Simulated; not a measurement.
Co: the effect of functional

Co:

```
Co
1.0
     2.43859    0.00000    0.00000
    -1.21930    2.11188    0.00000
     0.00000    0.00000    3.96680
Co
2
Direct
  0.66667 0.33333 0.75000
  0.33333 0.66667 0.25000
```

The cell isn't the ideal one: volume scaled by 0.96.

Alike in all runs:

* Program: an electronic-structure code
* Task: single point
* Potentials or basis: all-electron LAPW, scalar-relativistic
* Cutoff: 325 eV (chosen from the basis error)
* Basis error allowed: 0.001 eV/atom
* k mesh: 12 × 12 × 7
* Occupations: fermi-dirac, width 0.05 eV
* Spin: collinear spin, ferromagnetic start
* Starting moments: [2.0, 2.0] μB

```tsv
functional	pressure (GPa)	moment (μB)
LDA	?	?
PBEsol	3.4	3.09
r2SCAN	10.3	3.48
```

Problem. What does the run with functional LDA give?

Solution. Pressure -5.9 GPa; moment 3.00 μB.

Timing: 3 timed runs behind this (inputs of 2 atoms) needed 19 to 36 s of wall time each, on 2 threads of Arm Neoverse V1. The hosts were shared, so the times are rough. The program was a development build.
